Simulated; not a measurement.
Geometry optimisation: input, command and trajectory.

```yaml
crystal:
  lattice:
    - [3.7091797833, 0.0, 0.0]
    - [0.0, 3.7091797833, 0.0]
    - [0.0, 0.0, 8.2229889494]
  atoms:
    - { symbol: Ti, position: [0.5, 0.0, 0.2476095387] }
    - { symbol: Ti, position: [0.0, 0.5, 0.7523904613] }
    - { symbol: Ge, position: [0.0, 0.0, 0.0] }
    - { symbol: Ge, position: [0.5, 0.5, 0.0] }
    - { symbol: Sb, position: [0.5, 0.0, 0.6161977768] }
    - { symbol: Sb, position: [0.0, 0.5, 0.3838022232] }
basis:
  ecutwfc: 420
kpoints:
  mp_grid: { grid: [10, 10, 6] }
hamiltonian:
  xc: pbesol
scf:
  occupations: { method: gaussian, width: 0.1 }
output:
  forces: true
  stress: true
  eigenvalues: true
relax:
  adjacent_minimum: "off"
  f_tol: 0.008
  max_steps: 50
  cell: { stress_tol: 0.08, p_target: -3.0 }
```

```bash
dft run input.yaml --threads 1 --pin off --max-ram 2560MiB --backend cpu --events-out ev --progress --plain --runs-dir out
```

The calculation used an electronic-structure code, DFT PBEsol, scalar-relativistic, plane waves, PAW.

Of 4 frames 3 are shown, positions in Å and forces in eV/Å; the SCF threshold varies from step to step. Steps run on the plane waves of an earlier cell, with a Pulay correction in the pressure. The basis is chosen afresh for the last frame, the zero of the energies, and at times for earlier ones too; energy and pressure can step there, also at an unchanged geometry. Where two frames share a geometry here, they differ by under 2 meV/atom and 0.3 GPa. The relaxation lowers the enthalpy F + PV at the target pressure, so the free energy itself can rise. The mark taken_back stands on steps that the optimiser undid.

```xyz
6
Lattice="3.7092 0.0000 0.0000 0.0000 3.7092 0.0000 0.0000 0.0000 8.2230" Properties=species:S:1:pos:R:3:forces:R:3 pbc="T T T" step=1 free_energy_over_end_meV_per_atom=-0.20 pressure_GPa=-2.95
Ti    1.8546    0.0000    2.0361    0.0000    0.0000   -0.0167
Ti    0.0000    1.8546    6.1869    0.0000    0.0000    0.0167
Ge    0.0000    0.0000    0.0000    0.0000    0.0000    0.0000
Ge    1.8546    1.8546    0.0000    0.0000    0.0000    0.0000
Sb    1.8546    0.0000    5.0670    0.0000    0.0000    0.0206
Sb    0.0000    1.8546    3.1560    0.0000    0.0000   -0.0206
6
Lattice="3.7105 0.0000 0.0000 0.0000 3.7105 0.0000 0.0000 0.0000 8.2294" Properties=species:S:1:pos:R:3:forces:R:3 pbc="T T T" step=2 free_energy_over_end_meV_per_atom=0.38 pressure_GPa=-3.07 taken_back
Ti    1.8553    0.0000    2.0334    0.0000    0.0000    0.0255
Ti    0.0000    1.8553    6.1960    0.0000    0.0000   -0.0255
Ge    0.0000    0.0000    0.0000    0.0000    0.0000    0.0000
Ge    1.8553    1.8553    0.0000    0.0000    0.0000    0.0000
Sb    1.8553    0.0000    5.0786    0.0000    0.0000   -0.0419
Sb    0.0000    1.8553    3.1509    0.0000    0.0000    0.0419
6
Lattice="3.7096 0.0000 0.0000 0.0000 3.7096 0.0000 0.0000 0.0000 8.2259" Properties=species:S:1:pos:R:3:forces:R:3 pbc="T T T" step=4 free_energy_over_end_meV_per_atom=0.00 pressure_GPa=-3.00
Ti    1.8548    0.0000    2.0351    0.0000    0.0000    0.0000
Ti    0.0000    1.8548    6.1908    0.0000    0.0000    0.0000
Ge    0.0000    0.0000    0.0000    0.0000    0.0000    0.0000
Ge    1.8548    1.8548    0.0000    0.0000    0.0000    0.0000
Sb    1.8548    0.0000    5.0713    0.0000    0.0000   -0.0004
Sb    0.0000    1.8548    3.1546    0.0000    0.0000    0.0004
```

The run took 2.3 min on 1 thread of Arm Neoverse V1, with other jobs on the host, peak memory 0.64 GiB.